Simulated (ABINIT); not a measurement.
## TaRu in ABINIT: convergence with pawecutdg

Crystal: TaRu.

```
CELL_PARAMETERS angstrom
3.18700 0.00000 0.00000
0.00000 3.18700 0.00000
0.00000 0.00000 3.18700
ATOMIC_POSITIONS crystal
Ta 0.50000 0.50000 0.50000
Ru 0.00000 0.00000 0.00000
```

| Quantity | Value |
| --- | --- |
| Program | ABINIT 10.8.3 (patched build) |
| Task | single point |
| Functional | RPBE |
| Potentials or basis | JTH PAW PBE v2.0 |
| Cutoff | 517 eV |
| k mesh | 8 × 8 × 8 |
| Occupations | methfessel-paxton, width 0.1 eV |
| Spin | no spin polarisation |

These are the settings of the first run; the series varies pawecutdg, with any setting tied to it.

Hardware: 1 thread of Arm Neoverse V2, with other jobs on the host.

Task: The values tried are 19 Ha, 22.8, 28.5, 34.2, 41.8, 51.3, 62.7, loosest first. From which on does the pressure stay within 0.1 GPa of the tightest run that finished?

Result: From 28.5 on.

```csv
pawecutdg,energy less the tightest run (meV/atom),pressure (GPa),SCF cycles,CPU time (s),peak memory (GiB)
19 Ha,-0.29,0.71,16,20,0.1
22.8,0.65,0.40,15,19,0.1
28.5,-0.16,0.63,15,19,0.1
34.2,-0.22,0.59,15,18,0.1
41.8,0.24,0.56,16,20,0.11
51.3,0.01,0.61,16,20,0.11
62.7,0.00,0.60,17,21,0.12
```

Against the tightest run, the energy stays within 1 meV/atom from 19 Ha on. The tightest run that finished is the yardstick and may itself not be fully converged.

Caveat, for the tightest run too: the PAW data sets were made with another functional, which shifts forces and pressure a little. The run has no spin-orbit coupling, so splittings on Ta are missing.
